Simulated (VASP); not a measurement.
A run of VASP 6.6.1:

Contents of POSCAR:

```
CaF2
1.0
    3.7495730000      0.0000000000      0.0000000000
    0.0000000000      3.7495730000      0.0000000000
    0.0000000000      0.0000000000      3.0228940000
Ca F
1 2
Direct
    0.0000000000      0.0000000000      0.5000000000
    0.5000000000      0.0000000000      0.0000000000
    0.0000000000      0.5000000000      0.0000000000
```

File INCAR.step1:

```
  ALGO = Normal
  EDIFF = 1E-5
  ENCUT = 520
  GGA = PE
  ISIF = 2
  ISMEAR = -1
  LASPH = True
  LCHARG = False
  LREAL = False
  LWAVE = True
  NELM = 80
  PREC = Accurate
  SIGMA = 0.05
```

INCAR.step2

```
  AEXX = 0.05
  ALGO = Normal
  EDIFF = 1E-6
  ENCUT = 520
  GGA = PE
  HFRCUT = -1
  ISIF = 2
  ISMEAR = -1
  ISTART = 1
  LASPH = True
  LCHARG = False
  LHFCALC = True
  LREAL = False
  LWAVE = False
  NELM = 80
  PREC = Accurate
  PRECFOCK = Fast
  SIGMA = 0.05
```

Contents of KPOINTS:

```
k-points
0
Gamma
  4 4 5
```

Potentials or basis: VASP PAW PBE potentials, release 64 (Ca_sv, F).

The run is started by

```sh
$ cat potpaw_PBE.64/Ca_sv/POTCAR potpaw_PBE.64/F/POTCAR > POTCAR
$ cp INCAR.step1 INCAR
$ mpirun -np 1 vasp_std > vasp.out
$ cp INCAR.step2 INCAR
$ mpirun -np 1 vasp_std > vasp.out
```

Hardware: 1 thread of Intel(R) Xeon(R) 6975P-C (Granite Rapids), with other jobs on the host.

Problem. How long does it take, and how much memory?

Solution. It took 3.9 min on 1 thread of Intel(R) Xeon(R) 6975P-C (Granite Rapids) (shared host), peak memory 0.16 GiB. Counts: scf iterations 7, k points 18.
